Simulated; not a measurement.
# TiSi (Amm2): settings compared

The runs below take TiSi through relaxation of cell and atoms, single point, with revPBE, BLYP, PBE.

Everything below comes from runs of the program. Logs are shortened: lines on timing, memory, paths and dates and some standing lists are left out, and cuts for length are marked.

### Step 1. The crystal as given

It takes space group Amm2 (No. 38, orthorhombic). Conventional cell: a = 3.799 Å, b = 3.613 Å, c = 4.279 Å, α = 90.00°, β = 90.00°, γ = 90.00°. Ti (site symmetry mm2) has 8 Si at 2.62 to 2.90 Å and 4 Ti at 2.80 Å as nearest neighbours. Si (site symmetry mm2) has 8 Ti at 2.62 to 2.90 Å and 4 Si at 2.80 Å as nearest neighbours.

The cell comes from a database or a generator and needn't be the stable form of this composition.

### Step 2. Relaxation of cell and atoms, revPBE

Input file input.yaml:

```yaml
crystal:
  lattice:
    - [3.798949, 0.0, 0.0]
    - [0.0, 1.806697, 2.139481]
    - [0.0, -1.806697, 2.139481]
  atoms:
    - { symbol: Ti, position: [0.0, 0.044836, 0.044836] }
    - { symbol: Si, position: [0.5, 0.556664, 0.556664] }
hamiltonian:
  xc: revpbe
  pseudopotentials: { kind: paw }
kpoints:
  mp_grid: { grid: [7, 10, 10] }
scf:
  occupations: { method: fermi_dirac, width: 0.05 }
output:
  forces: true
  stress: true
  eigenvalues: true
relax:
  f_tol: 0.01
  max_steps: 40
  cell: { stress_tol: 0.05 }
```

Potentials or basis: built-in PAW.

The run is started by

```
$ dft run input.yaml --threads 2 --pin off --max-ram 5632MiB --backend cpu --events-out ev --progress --plain --runs-dir out
```

The program printed:

```text
Warning: RAYON_NUM_THREADS=2 ignored (pool sized by the plan → 2); use --threads N
Engine: dft, aarch64-unknown-linux-gnu
Pseudopotentials: kind: paw
Pseudopotential: Ti, paw, valence charge 12, recommended cutoff 420 eV (normal), Ti.paw
Pseudopotential: Si, paw, valence charge 4, recommended cutoff 420 eV (normal), Si.paw
Functional definition: revPBE
  parameter kappa = 1.245
  parameter beta = 0.06672455060314922
  exchange = pbe_x(kappa = kappa, mu = beta*pi^2/3)
  correlation = pbe_c(beta = beta)
Crystal: 2 atoms, lattice volume = 29.369 Å³
Basis set: ecut = 420 eV, 573 PW (Γ), exchange–correlation on 54×40×40 points (8 copies of the dense FFT grid, shifted against one another)
Bands: 12, of which v1, the nominal top of the filled ones, is band 8 counted from 1 (7 counted from 0)
Symmetry: 4 space group operations
Space group: Amm2 (ITA 38), of the structure as read, at distance tolerance 3.1e-5 Å
k-points: 124 of 700 (time reversal used)
Non-local potential: Ti, projectors of the file, l = 0: 3, l = 1: 2, l = 2: 3, l = 3: 1
Non-local potential: Si, projectors of the file, l = 0: 2, l = 1: 2, l = 2: 2
PAW form: soft (Blöchl's): semilocal exchange-correlation on the pseudo side does not see the compensation charge
PAW frozen core: Ti, regenerated for the run's functional, and the local potential with it (the file was generated under x = pbe(κ = 0.804, μ = 0.2195149727645171), c = pbe(β = 0.06672455060314922))
PAW frozen core: Si, regenerated for the run's functional, and the local potential with it (the file was generated under x = pbe(κ = 0.804, μ = 0.2195149727645171), c = pbe(β = 0.06672455060314922))
PAW one-centre angular grid: Ti, 590 points (default); XC on 64 Gauss nodes
PAW one-centre angular grid: Si, 110 points (default); XC on 64 Gauss nodes
Initial density: superposition of atomic densities (neutral atoms: chi_scale 0, normalization atom), corrected by the library's trained network
Initial wavefunctions: pseudopotential atomic-orbital guess
Functional: x = revpbe(κ = 1.245, μ = 0.2195149727645171), c = pbe(β = 0.06672455060314922)
SCF iter   1: F=—  HF=-3141.839413 eV  |F-HF|=—  |Δ(HF+E_count)|=         —  Δρ=4.38e-3  dr2=4.05e-3  ethr=1.77e-3  ⟨swp⟩=5.0  Hψ=8040  notcnv=0
preconditioner: auto → none  [metal: Δε(μ)=0.011 eV  Ē_g=6.200 eV  σ=0.050 eV  W_gap=0.05  n_scr=6 (ndim 8)  ℏωp=19.4 eV  f_vac=0.000  D(μ)=0.99/eV (n_scr^D=6)  sad-step TF]
SCF iter   2: F=—  HF=-3141.838795 eV  |F-HF|=—  |Δ(HF+E_count)|=   6.19e-4  Δρ=2.51e-3  dr2=1.63e-3  ethr=2.53e-5  ⟨swp⟩=1.1  Hψ=2501  notcnv=0
SCF iter   3: F=—  HF=-3141.838654 eV  |F-HF|=—  |Δ(HF+E_count)|=   1.40e-4  Δρ=2.69e-4  dr2=3.41e-5  ethr=1.02e-5  ⟨swp⟩=2.3  Hψ=2042  notcnv=0
SCF iter   4: F=—  HF=-3141.838589 eV  |F-HF|=—  |Δ(HF+E_count)|=   6.49e-5  Δρ=6.70e-5  dr2=1.27e-6  ethr=2.13e-7  ⟨swp⟩=2.0  Hψ=1969  notcnv=0
SCF iter   5: F=—  HF=-3141.838589 eV  |F-HF|=—  |Δ(HF+E_count)|=   2.88e-8  Δρ=1.88e-5  dr2=1.01e-7  ethr=7.94e-9  ⟨swp⟩=2.5  Hψ=2267  notcnv=0
SCF iter   6: F=-3141.838589 eV  HF=-3141.838589 eV  |F-HF|=8.96e-11  |Δ(HF+E_count)|=  4.29e-10  Δρ=2.98e-6  dr2=2.04e-9  ethr=6.25e-10  ⟨swp⟩=3.7  Hψ=4156  notcnv=0
SCF 1 converged in 6 iterations: F = -3141.838589 eV  dr2 = 2.04e-9
[... 63 lines left out ...]
iter 5 did not close the SCF: its close was put off for the readings that it lacked (scf_convergence_deferred on its scf_iter line)
SCF iter   5: F=-3141.843381 eV  HF=-3141.843381 eV  |F-HF|=4.55e-12  |Δ(HF+E_count)|=  5.87e-11  Δρ=1.55e-7  dr2=8.57e-12  ethr=1.00e-12  ⟨swp⟩=1.9  Hψ=1693  notcnv=0
SCF iter   6: F=-3141.843381 eV  HF=-3141.843381 eV  |F-HF|=9.09e-13  |Δ(HF+E_count)|=  9.09e-13  Δρ=2.31e-8  dr2=6.95e-14  ethr=1.00e-12  ⟨swp⟩=3.8  Hψ=5452  notcnv=0
SCF 6 converged in 6 iterations: F = -3141.843381 eV  dr2 = 6.95e-14
relax step   6: F+E_penalty+E_count = -3141.84338118 eV  Δ(F+E_penalty+E_count) = -5.847e-5 eV  max|allowed force component| = 8.607e-4 eV/Å  Δτ_max = 0.0000 Å  P = +0.006 GPa  Ω = 29.719 Å³  stress off target by 3.76e-2 GPa  SCF on the basis re-selected at this cell (its energy is not comparable with the rows above)  (6 SCF iters)
basis re-selected at this cell: Δ(F+E_penalty+E_count) = -5.847e-5 eV, ΔP = -0.001 GPa vs the last step (what re-selecting the basis moved, of the pressure what is left beyond the Pulay correction that the steps carried, after the strain that the cell walked since its last selection, with what the two solves' SCF thresholds leave and, on support functions, any second-order correction that the steps lacked; it is no measure of the basis error at this ecutwfc). This SCF's stress stands 3.76e-2 GPa from its target on what of the cell is left free (relax.cell.stress_tol is 5.00e-2 GPa) and its largest allowed force component is 8.61e-4 eV/Å (relax.f_tol is 1.00e-2 eV/Å): within both
SCF converged after 6 iterations
Free energy (F): -3141.843381 eV
Harris-Foulkes:  -3141.843381 eV  (|F-HF|=9.09e-13)
Internal energy: -3141.834634 eV  (E = F + TS)
E sigma→0 (E₀):  -3141.839008 eV
Entropy (-TS):   -0.008747 eV (-4.374 meV/atom)
Fermi energy:    13.174830 eV
--- Per-component energies (eV) ---
  E_band       = -131.702111
  E_kinetic    = 315.908459
  E_local      = -966.353576  (includes V_loc(G=0)·N_el)
  E_nonlocal   = 32.517973
  E_hartree    = 415.311566
  E_xc         = -154.599076
  E_vxc        = -171.028392  (∫ρ·V_xc dr)
  E_paw        = -1565.752816  (= ΣΔE_a)
  E_vpaw       = -173.369856  (= ΣTr[D̂ρ^β])
  E_aug_tail   = 0.000149  (compensation charges beyond the density's cutoff)
  E_ewald      = -1218.810552
  E_core_change = -0.056760  (= ΣΔE_core)
  E_smearing   = -0.008747  (= −TS)
  E_closure    = -0.000000  (closes the sum)
  Σ components = -3141.843381   (vs F -3141.843381, Δ=0.00e0)
--- Forces (eV/Å), atoms counted from 1 ---
  atom   1  Ti    -0.00000000     0.00000000     0.00086067
  atom   2  Si     0.00000000    -0.00000000    -0.00086068
  max |Σ_I F_I| component: 3.78e-9 eV/Å
--- Stress (GPa, compression-positive) ---
        0.000710      -0.000000       0.000000
       -0.000000      -0.019058       0.000000
        0.000000       0.000000       0.037607
  P = ⅓ Tr σ = 0.0064 GPa (0.064 kbar)
--- Band table (eV; the first three rows and the last of 124) ---
  k-point 0: bands = ["-43.6113", "-19.9733", "-19.5726", "-19.4680", "1.5618", "10.8384", "11.4668", "12.1049", "14.8478", "15.5246", "16.0790", "18.3370"]
  k-point 1: bands = ["-43.6050", "-19.9669", "-19.6018", "-19.4874", "1.7606", "10.9926", "11.3431", "12.0925", "15.0203", "15.5600", "15.8561", "17.2234"]
  k-point 2: bands = ["-43.5886", "-19.9501", "-19.7160", "-19.4988", "2.3471", "11.0464", "11.2449", "11.8143", "15.3142", "15.4522", "15.7290", "15.8457"]
  k-point 123: bands = ["-43.4836", "-19.9960", "-19.9270", "-19.8704", "8.4654", "9.1082", "9.9632", "10.4621", "14.7954", "15.3616", "16.4394", "17.2668"]
--- Relaxed structure (5 steps of the walk, 5 accepted, 1 SCFs on fresh bases) ---
  F+E_penalty+E_count = -3141.84338118 eV   max|allowed force component| = 8.607e-4 eV/Å   (the final SCF, on the basis selected at the relaxed cell)
  cell:  # Å, volume = 29.7187 Å³
    - [3.8341227281833956, -1.6434531677011567e-18, -8.720665874071071e-19]
    - [-1.2727182708213693e-18, 1.8207768801744553, 2.1285193364606485]
    - [2.904624445428941e-19, -1.8207768801744553, 2.1285193364606485]
  atoms:
    - { symbol: Ti, position: [-3.629492829587179e-19, 0.05064084652970053, 0.05064084652970053] }
    - { symbol: Si, position: [0.5, 0.5508591534702996, 0.5508591534702996] }
```

It took 19 s on 2 threads of Arm Neoverse V1, shared host; peak memory 0.37 GiB.

Results:

```
Free energy                            : -3141.8434 eV
Relaxed volume                         : 14.86 Å³/atom
Relaxed cell                           : a = 3.834 Å, b = 2.801 Å, c = 2.801 Å, α = 81.09°, β = 90.00°, γ = 90.00°
Space group after relaxing (to 0.05 Å) : Cmmm (No. 65)
Energy gained by relaxing              : 2.4 meV/atom
Ionic steps                            : 6
Pressure after relaxing                : 0.0 GPa
Band gap on the k mesh                 : none (metal or under the smearing width)
```

Step by step:
| step | energy change (eV) | largest force (eV/Å) | volume (Å³) |
| --- | --- | --- | --- |
| 1 | 0.0000 | 0.0478 | 29.37 |
| 2 | -0.0038 | 0.0325 | 29.83 |
| 3 | -0.0044 | 0.0231 | 29.77 |
| 4 | -0.0047 | 0.0034 | 29.71 |
| 5 | -0.0047 | 0.0009 | 29.72 |
| 6 | -0.0048 | 0.0009 | 29.72 |

Final structure:
```cif
data_structure
_symmetry_space_group_name_H-M 'P 1'
_symmetry_Int_Tables_number 1
_cell_length_a 3.8341
_cell_length_b 2.8010
_cell_length_c 2.8010
_cell_angle_alpha 81.089
_cell_angle_beta 90.000
_cell_angle_gamma 90.000
_cell_volume 29.72
loop_
_atom_site_label
_atom_site_type_symbol
_atom_site_fract_x
_atom_site_fract_y
_atom_site_fract_z
_atom_site_occupancy
Ti1 Ti 0.00000 0.05064 0.05064 1
Si1 Si 0.50000 0.55086 0.55086 1
```

Caveat: the plane-wave basis is chosen anew once the cell has moved, so the energies of steps on either side of that aren't comparable; the PAW data sets come from PBE, with cores solved anew for the run's functional, which leaves a small shift of forces and pressure.

### Step 3. Relaxation of cell and atoms, BLYP

input.yaml: that of step 2 with these lines changed.

```diff
@@ -9,3 +9,3 @@
 hamiltonian:
-  xc: revpbe
+  xc: blyp
   pseudopotentials: { kind: paw }
```

Potentials or basis: built-in PAW.

The run is started by

```
$ dft run input.yaml --threads 2 --pin off --max-ram 5632MiB --backend cpu --events-out ev --progress --plain --runs-dir out
```

The program printed:

```text
Warning: RAYON_NUM_THREADS=2 ignored (pool sized by the plan → 2); use --threads N
[... 4 set-up lines as earlier in the session ...]
Functional definition: BLYP
  parameter beta = 0.0042
  parameter a = 0.04918
  parameter b = 0.132
  parameter c = 0.2533
  parameter d = 0.349
  exchange = b88_x(beta = beta)
  correlation = lyp_c(a = a, b = b, c = c, d = d)
Crystal: 2 atoms, lattice volume = 29.369 Å³
Basis set: ecut = 420 eV, 573 PW (Γ), exchange–correlation on 54×40×40 points (8 copies of the dense FFT grid, shifted against one another)
Bands: 12, of which v1, the nominal top of the filled ones, is band 8 counted from 1 (7 counted from 0)
[... 1 set-up line as earlier in the session ...]
[... 125 lines left out ...]
--- Forces (eV/Å), atoms counted from 1 ---
  atom   1  Ti    -0.00000000    -0.00000000     0.00028029
  atom   2  Si     0.00000000     0.00000000    -0.00028029
  max |Σ_I F_I| component: 2.54e-9 eV/Å
--- Stress (GPa, compression-positive) ---
        0.027129      -0.000000       0.000000
       -0.000000       0.033741       0.000000
        0.000000       0.000000       0.049261
  P = ⅓ Tr σ = 0.0367 GPa (0.367 kbar)
--- Band table (eV; the first three rows and the last of 124) ---
  k-point 0: bands = ["-43.8087", "-20.2828", "-19.9389", "-19.8526", "1.6750", "10.8462", "11.5561", "11.9343", "14.3023", "15.0859", "15.3662", "17.4971"]
  k-point 1: bands = ["-43.8039", "-20.2778", "-19.9618", "-19.8689", "1.8640", "10.9829", "11.3947", "11.9070", "14.5198", "15.1294", "15.1810", "16.5977"]
  k-point 2: bands = ["-43.7913", "-20.2647", "-20.0522", "-19.8801", "2.4211", "11.0413", "11.1647", "11.6163", "14.8277", "14.8695", "15.2701", "15.4977"]
  k-point 123: bands = ["-43.7112", "-20.2902", "-20.2092", "-20.2090", "8.3932", "8.7156", "9.9378", "9.9690", "14.5515", "14.9875", "16.4922", "16.5205"]
--- Relaxed structure (6 steps of the walk, 6 accepted, 1 SCFs on fresh bases) ---
  F+E_penalty+E_count = -3145.97642658 eV   max|allowed force component| = 2.803e-4 eV/Å   (the final SCF, on the basis selected at the relaxed cell)
  cell:  # Å, volume = 30.9363 Å³
    - [3.82112052617913, -2.6438707732343255e-18, -8.462628866629024e-18]
    - [-6.023325678916586e-18, 1.829347711572118, 2.2128503822161094]
    - [-3.508591527765762e-18, -1.829347711572118, 2.2128503822161094]
  atoms:
    - { symbol: Ti, position: [-3.568027362261222e-19, 0.05054254144371307, 0.05054254144371307] }
    - { symbol: Si, position: [0.5, 0.5509574585562872, 0.5509574585562872] }
```

It took 23 s on 2 threads of Arm Neoverse V1, shared host; peak memory 0.37 GiB.

What came out:

| Quantity | Value |
| --- | --- |
| Free energy | -3145.9764 eV |
| Relaxed volume | 15.47 Å³/atom |
| Relaxed cell | a = 3.821 Å, b = 2.871 Å, c = 2.871 Å, α = 79.16°, β = 90.00°, γ = 90.00° |
| Space group after relaxing (to 0.05 Å) | Cmmm (No. 65) |
| Energy gained by relaxing | 13.1 meV/atom |
| Ionic steps | 7 |
| Pressure after relaxing | 0.0 GPa |
| Band gap on the k mesh | none (metal or under the smearing width) |

Step by step:
```tsv
step	energy change (eV)	largest force (eV/Å)	volume (Å³)
1	0.0000	0.0286	29.37
2	-0.0241	0.0094	30.97
3	-0.0250	0.0104	30.84
4	-0.0254	0.0057	30.87
5	-0.0257	0.0012	30.96
6	-0.0257	0.0003	30.94
7	-0.0263	0.0003	30.94
```

Final structure:
```xyz
2
Lattice="3.8211 0.0000 0.0000 0.0000 1.8293 2.2129 0.0000 -1.8293 2.2129" Properties=species:S:1:pos:R:3 pbc="T T T"
Ti    0.0000    0.0000    0.2237
Si    1.9106    0.0000    2.4384
```

Caveat: the plane-wave basis is chosen anew once the cell has moved, so the energies of steps on either side of that aren't comparable; the PAW data sets come from PBE, with cores solved anew for the run's functional, which leaves a small shift of forces and pressure.

### Step 4. Single point, PBE

input.yaml: that of step 3 with these lines changed.

```diff
@@ -9,3 +9,3 @@
 hamiltonian:
-  xc: blyp
+  xc: pbe
   pseudopotentials: { kind: paw }
@@ -14,3 +14,3 @@
 scf:
-  occupations: { method: fermi_dirac, width: 0.05 }
+  occupations: { method: gaussian, width: 0.012 }
 output:
@@ -19,5 +19 @@
   eigenvalues: true
-relax:
-  f_tol: 0.01
-  max_steps: 40
-  cell: { stress_tol: 0.05 }
```

Potentials or basis: built-in PAW.

The run is started by

```
$ dft run input.yaml --threads 2 --pin off --max-ram 5632MiB --backend cpu --events-out ev --progress --plain --runs-dir out
```

The program printed:

```text
Warning: RAYON_NUM_THREADS=2 ignored (pool sized by the plan → 2); use --threads N
[... 4 set-up lines as earlier in the session ...]
Functional definition: PBE
  parameter kappa = 0.804
[... 3 set-up lines as earlier in the session ...]
Crystal: 2 atoms, lattice volume = 29.369 Å³
Basis set: ecut = 420 eV, 573 PW (Γ), exchange–correlation on 54×40×40 points (8 copies of the dense FFT grid, shifted against one another)
Bands: 12, of which v1, the nominal top of the filled ones, is band 8 counted from 1 (7 counted from 0)
[... 2 set-up lines as earlier in the session ...]
k-points: 124 of 700 (time reversal used)
[... 7 set-up lines as earlier in the session ...]
Functional: x = pbe(κ = 0.804, μ = 0.2195149727645171), c = pbe(β = 0.06672455060314922)
SCF iter   1: F=—  HF=-3136.542711 eV  |F-HF|=—  |Δ(HF+E_count)|=         —  Δρ=4.49e-3  dr2=4.62e-3  ethr=1.77e-3  ⟨swp⟩=5.1  Hψ=8194  notcnv=0
preconditioner: auto → none  [metal: Δε(μ)=0.009 eV  Ē_g=6.187 eV  σ=0.012 eV  W_gap=0.39  n_scr=6 (ndim 8)  ℏωp=19.4 eV  f_vac=0.000  D(μ)=2.63/eV (n_scr^D=36)  sad-step TF]
SCF iter   2: F=—  HF=-3136.541818 eV  |F-HF|=—  |Δ(HF+E_count)|=   8.92e-4  Δρ=2.49e-3  dr2=1.75e-3  ethr=2.89e-5  ⟨swp⟩=2.0  Hψ=2956  notcnv=0  defer=10
SCF iter   3: F=—  HF=-3136.541591 eV  |F-HF|=—  |Δ(HF+E_count)|=   2.27e-4  Δρ=2.57e-4  dr2=3.49e-5  ethr=1.10e-5  ⟨swp⟩=2.3  Hψ=2362  notcnv=0  defer=10
SCF iter   4: F=—  HF=-3136.541544 eV  |F-HF|=—  |Δ(HF+E_count)|=   4.73e-5  Δρ=6.49e-5  dr2=9.35e-7  ethr=2.18e-7  ⟨swp⟩=2.0  Hψ=1953  notcnv=0  defer=10
iter 5 did not close the SCF: its close was put off for the readings that it lacked (scf_convergence_deferred on its scf_iter line)
SCF iter   5: F=-3136.541544 eV  HF=-3136.541544 eV  |F-HF|=3.19e-8  |Δ(HF+E_count)|=   4.18e-8  Δρ=1.58e-5  dr2=6.05e-8  ethr=5.84e-9  ⟨swp⟩=2.1  Hψ=2041  notcnv=0  defer=10
SCF iter   6: F=-3136.541544 eV  HF=-3136.541544 eV  |F-HF|=2.24e-10  |Δ(HF+E_count)|=   2.89e-9  Δρ=2.54e-6  dr2=1.11e-9  ethr=3.78e-10  ⟨swp⟩=2.4  Hψ=4727  notcnv=0
SCF 1 converged in 6 iterations: F = -3136.541544 eV  dr2 = 1.11e-9
SCF converged after 6 iterations
Free energy (F): -3136.541544 eV
Harris-Foulkes:  -3136.541544 eV  (|F-HF|=2.24e-10)
Internal energy: -3136.541369 eV  (E = F + TS)
E sigma→0 (E₀):  -3136.541456 eV
Entropy (-TS):   -0.000175 eV (-0.087 meV/atom)
Fermi energy:    13.238385 eV
--- Per-component energies (eV) ---
  E_band       = -129.630618
  E_kinetic    = 316.500448
  E_local      = -959.755043  (includes V_loc(G=0)·N_el)
  E_nonlocal   = 33.810690
  E_hartree    = 412.622223
  E_xc         = -154.661465
  E_vxc        = -171.432034  (∫ρ·V_xc dr)
  E_paw        = -1560.701655  (= ΣΔE_a)
  E_vpaw       = -173.999431  (= ΣTr[D̂ρ^β])
  E_aug_tail   = 0.000140  (compensation charges beyond the density's cutoff)
  E_ewald      = -1224.356707
  E_smearing   = -0.000175  (= −TS)
  E_closure    = 0.000000  (closes the sum)
  Σ components = -3136.541544   (vs F -3136.541544, Δ=0.00e0)
--- Forces (eV/Å), atoms counted from 1 ---
  atom   1  Ti    -0.00000000     0.00000000     0.04599201
  atom   2  Si     0.00000000    -0.00000000    -0.04599122
  max |Σ_I F_I| component: 7.94e-7 eV/Å
--- Stress (GPa, compression-positive) ---
        0.473500      -0.000000      -0.000000
       -0.000000       0.080319       0.000000
       -0.000000       0.000000      -0.951008
  P = ⅓ Tr σ = -0.1324 GPa (-1.324 kbar)
--- Band table (eV; the first three rows and the last of 124) ---
  k-point 0: bands = ["-43.3902", "-19.8071", "-19.4048", "-19.2921", "1.6185", "10.9254", "11.6753", "12.2136", "14.9156", "15.6464", "16.1149", "18.4178"]
  k-point 1: bands = ["-43.3839", "-19.8006", "-19.4340", "-19.3124", "1.8188", "11.0777", "11.5322", "12.1945", "15.1065", "15.6844", "15.8957", "17.3483"]
  k-point 2: bands = ["-43.3671", "-19.7834", "-19.5484", "-19.3260", "2.4091", "11.1991", "11.3189", "11.9024", "15.4123", "15.5118", "15.8831", "15.9988"]
  k-point 123: bands = ["-43.2604", "-19.8329", "-19.7557", "-19.7054", "8.4644", "9.1400", "10.0801", "10.5029", "14.9277", "15.4175", "16.6245", "17.3837"]
```

It took 2.7 s on 2 threads of Arm Neoverse V1, shared host; peak memory 0.34 GiB.

What came out:

```
Free energy            : -3136.5415 eV
Pressure               : -0.1 GPa
Largest force          : 0.046 eV/Å
Band gap on the k mesh : none (metal or under the smearing width)
```

Forces in eV/Å, atoms in the order of the input:
```
Ti   0.000  0.000  0.046
Si   0.000  0.000 -0.046
```

(Part 1 of 2 ends here.)
